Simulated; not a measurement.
H on a (100) slab of Si (Fd-3m (No. 227)), 6 planes, outer planes Si (top) and Si (bottom), its top face closed with H on dimers, its bottom face closed with F, 1 a cell of 58.8 Å², relaxed (it stands last):

```yaml
crystal:
  lattice:
    - [7.66719, 0.00000, 0.00000]
    - [0.00000, 7.66719, 0.00000]
    - [0.00000, 0.00000, 27.66270]
  atoms:
    - { symbol: Si, position: [0.40651, 0.25000, 0.34357] }
    - { symbol: Si, position: [0.40651, 0.75000, 0.34357] }
    - { symbol: Si, position: [0.09349, 0.25000, 0.34357] }
    - { symbol: Si, position: [0.09349, 0.75000, 0.34357] }
    - { symbol: Si, position: [0.50000, 0.50000, 0.39256] }
    - { symbol: Si, position: [0.50000, 0.00000, 0.39256] }
    - { symbol: Si, position: [0.00000, 0.50000, 0.39256] }
    - { symbol: Si, position: [0.00000, 0.00000, 0.39256] }
    - { symbol: Si, position: [0.75000, 0.50000, 0.44156] }
    - { symbol: Si, position: [0.75000, 0.00000, 0.44156] }
    - { symbol: Si, position: [0.25000, 0.50000, 0.44156] }
    - { symbol: Si, position: [0.25000, 0.00000, 0.44156] }
    - { symbol: Si, position: [0.75000, 0.75000, 0.48773] }
    - { symbol: Si, position: [0.75000, 0.25000, 0.48793] }
    - { symbol: Si, position: [0.25000, 0.75000, 0.49252] }
    - { symbol: Si, position: [0.25000, 0.25000, 0.49291] }
    - { symbol: Si, position: [0.98972, 0.75000, 0.53918] }
    - { symbol: Si, position: [0.99062, 0.25000, 0.53967] }
    - { symbol: Si, position: [0.51028, 0.75000, 0.53918] }
    - { symbol: Si, position: [0.50938, 0.25000, 0.53967] }
    - { symbol: Si, position: [0.90768, 0.99947, 0.58289] }
    - { symbol: Si, position: [0.90768, 0.50053, 0.58289] }
    - { symbol: Si, position: [0.59232, 0.99947, 0.58289] }
    - { symbol: Si, position: [0.59232, 0.50053, 0.58289] }
    - { symbol: H, position: [0.97499, 0.99917, 0.63390] }
    - { symbol: H, position: [0.97499, 0.50083, 0.63390] }
    - { symbol: H, position: [0.52501, 0.99917, 0.63390] }
    - { symbol: H, position: [0.52501, 0.50083, 0.63390] }
    - { symbol: F, position: [0.48677, 0.25000, 0.28956] }
    - { symbol: F, position: [0.48105, 0.75000, 0.28892] }
    - { symbol: F, position: [0.01323, 0.25000, 0.28956] }
    - { symbol: F, position: [0.01895, 0.75000, 0.28892] }
    - { symbol: H, position: [0.25000, 0.75000, 0.55556] }
```

Computed with DFT PBE+D3(BJ), scalar-relativistic, plane waves, PAW. Plane waves to 420 eV, a k mesh through Γ of 2×2×1 on the computed 33-atom cell and Gaussian smearing (0.05 eV); collinear spin. The cell repeats along c with a dipole correction in the vacuum.

It binds with 0.87 eV an atom against the clean slab and the free atom (no zero-point or thermal terms); its shortest contact is H–Si 1.74 Å. Take first-order desorption with no barrier to adsorption, no reaction on the face and an assumed prefactor of 10^13 s⁻¹.

(1) How long does an atom stay at 400 K?

(2) Where does its peak lie in a desorption experiment heated at 5 K/s?

(3) Is this physisorption or chemisorption?

Results:

(1) τ = ν⁻¹·exp(E/k_BT) with k_BT = 0.0345 eV: E/k_BT = 25.2, so τ ≈ 9×10^-3 s. At about one hit a site a second (10⁻⁶ mbar) the coverage is near τ × 1 s⁻¹, so a layer needs roughly 1×10^-4 mbar.

(2) The peak obeys E/(k_B·T_p²) = (ν/β)·exp(−E/k_BT_p). Solving gives T_p ≈ 329 K (E/k_BT_p = 30.7). An error of 0.1 eV in E moves it by about 38 K, and larger molecules have larger prefactors, which lowers it.

(3) The tightest contact, H–Si 1.74 Å, is 1.23 times the sum of covalent radii. That is longer than a single bond, but an atom with an unpaired electron can share it over such a distance, so this is a weak bond rather than plain physisorption, and semilocal functionals tend to overbind it. Leaving as a molecule, with a second adsorbate or an atom of the face, can cost less than leaving alone, which these figures don't count.

Wall times, where recorded: PBE+D3(BJ) cell relaxation (2 atoms), 4.2 s on 2 threads; PBE+D3(BJ) single point (4 runs), 6.2 to 21 s each on 1 to 4 threads; PBE+D3(BJ) relaxation (3 runs, 32 to 33 atoms), 36 s to 7.2 min each on 4 threads. They ran on various AMD EPYC, Arm Neoverse and Intel Xeon processors (where recorded). Launch command of the longest: `dft run input.yaml --threads 4 --pin off --max-ram 10240MiB --backend cpu --events-out ev --progress --plain --runs-dir out`. Each time covers all that its run computed. Some hosts were shared with other jobs. The program was a development build.
